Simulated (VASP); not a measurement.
Crystal: BaFeO3.

```xyz
5
Lattice="4.0200 0.0000 0.0000 0.0000 4.0200 0.0000 0.0000 0.0000 4.0200" Properties=species:S:1:pos:R:3 pbc="T T T"
Ba    0.0000    0.0000    0.0000
Fe    2.0100    2.0100    2.0100
O     2.0100    0.0000    2.0100
O     0.0000    2.0100    2.0100
O     2.0100    2.0100    0.0000
```

| Item | Value |
| --- | --- |
| Program | VASP 6.6.1 |
| Task | relaxation of cell and atoms |
| Functional | revTPSS |
| Potentials or basis | VASP PAW PBE potentials, release 64 (Ba_sv, Fe, O) |
| Cutoff | 600 eV |
| k mesh | 5 × 5 × 5 |
| Occupations | gaussian, width 0.05 eV |
| Spin | collinear spin, ferromagnetic start |
| Starting moments | [0.0, 3.0, 0.0, 0.0, 0.0] μB |

At the start: pressure -7.7 GPa; volume 12.99 Å³/atom.

Question: How do energy, volume and symmetry change on relaxing?

Answer: Over 3 steps the energy falls by 18.0 meV/atom and the volume is 12.29 Å³/atom (-5.4 %); space group Pm-3m (No. 221, to 0.05 Å); moment 3.76 μB per cell.

Step by step:
```
step  energy change (eV)  largest force (eV/Å)  pressure (GPa)  volume (Å³)
   1              0.0000                0.0000           -7.73        64.96
   2             -0.0492                0.0000            6.24        59.25
   3             -0.0902                0.0000           -0.02        61.44
```

Final structure:
```
Ba Fe O
1.0
     3.94587    0.00000    0.00000
     0.00000    3.94587    0.00000
     0.00000    0.00000    3.94587
Ba Fe O
1 1 3
Direct
  0.00000 0.00000 0.00000
  0.50000 0.50000 0.50000
  0.50000 0.00000 0.50000
  0.00000 0.50000 0.50000
  0.50000 0.50000 0.00000
```

Caveat: the PAW data sets were made with another functional, which shifts forces and pressure a little; a cell with one magnetic atom can't hold antiferromagnetic order, which such compounds often take.

The revTPSS cell relaxation behind this (5 atoms in its input) took 9.3 min on one MPI rank of AMD EPYC 7R43 (Zen 3). Command: `mpirun -np 1 vasp_std > vasp.out`. The host was shared with other jobs.
